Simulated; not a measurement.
Calculated electric field gradients for MoCl6

The cell is a Materials Project structure (computed, not necessarily an observed phase).

```yaml
crystal:
  lattice:
    - [10.64956, 0.00000, 0.00000]
    - [-5.32478, 9.22279, 0.00000]
    - [0.00000, 0.00000, 5.68118]
  atoms:
    - { symbol: Mo, position: [0.00000, 0.00000, 0.50000] }
    - { symbol: Mo, position: [0.66667, 0.33333, 0.00485] }
    - { symbol: Mo, position: [0.33333, 0.66667, 0.99515] }
    - { symbol: Cl, position: [0.20319, 0.10159, 0.26673] }
    - { symbol: Cl, position: [0.89841, 0.79681, 0.26673] }
    - { symbol: Cl, position: [0.89841, 0.10159, 0.26673] }
    - { symbol: Cl, position: [0.79681, 0.89841, 0.73327] }
    - { symbol: Cl, position: [0.10159, 0.20319, 0.73327] }
    - { symbol: Cl, position: [0.10159, 0.89841, 0.73327] }
    - { symbol: Cl, position: [0.46349, 0.23175, 0.77157] }
    - { symbol: Cl, position: [0.76825, 0.53651, 0.77157] }
    - { symbol: Cl, position: [0.76825, 0.23175, 0.77157] }
    - { symbol: Cl, position: [0.53651, 0.76825, 0.22843] }
    - { symbol: Cl, position: [0.23175, 0.46349, 0.22843] }
    - { symbol: Cl, position: [0.23175, 0.76825, 0.22843] }
    - { symbol: Cl, position: [0.86962, 0.43481, 0.23857] }
    - { symbol: Cl, position: [0.56519, 0.13038, 0.23857] }
    - { symbol: Cl, position: [0.56519, 0.43481, 0.23857] }
    - { symbol: Cl, position: [0.13038, 0.56519, 0.76143] }
    - { symbol: Cl, position: [0.43481, 0.86962, 0.76143] }
    - { symbol: Cl, position: [0.43481, 0.56519, 0.76143] }
```

Sites (sets of like atoms) are named by element and the number of their first atom in this list.

The numbers come from a DFT calculation (r2SCAN, plane waves and PAW, scalar-relativistic, 500 eV cutoff, Γ-centred 3×3×5 k-points, Fermi–Dirac smearing 0.02 eV).

C_Q = eQV_zz/h, which is 24.18 MHz for Q = 1 b and V_zz = 10²¹ V/m²; η = (V_xx − V_yy)/V_zz.

⁹⁵Mo: I = 5/2, Q = -22.00 mb; 37Cl: I = 3/2, Q = -63.93 mb. Q values from Pyykkö, Mol. Phys. 116, 1328 (2018).

Task: Give the quadrupolar parameters of the distinct sites.

Result: 

| site | atoms (order as listed) | first shell | V_zz (10²¹ V/m²) | η | C_Q (MHz) |
| --- | --- | --- | --- | --- | --- |
| Mo1 | 1 | 6 Cl at 2.30 Å | 0.055 | 0.00 | -0.029 |
| Mo2 | 2, 3 | 6 Cl at 2.29–2.30 Å | -0.027 | 0.00 | 0.014 |
| Cl4 | 4, 5, 6, 7, 8, 9, … | 1 Mo at 2.30 Å | 9.14 | 0.06 | -14.1 |
| Cl16 | 16, 17, 18, 19, 20, 21 | 1 Mo at 2.29 Å | 9.05 | 0.10 | -14.0 |

An axis of threefold or higher order runs through Mo1 and Mo2, so V_zz lies along it and η is zero. At Cl4 and Cl16 V_zz points along its bond to Mo (within 1°) in each case.

Without spin–orbit coupling (the program notes it for Mo) the gradients can shift by some per cent, and by up to a factor of two, as the program warns.

Time and hardware: the run behind this (21 atoms in its input) took 3 min of wall time on one thread of Arm Neoverse V1. Command: `dft run input.yaml --threads 1 --pin off --max-ram 2560MiB --backend cpu --events-out ev --progress --plain --runs-dir out`. The host was shared with other jobs. The program was a development build.
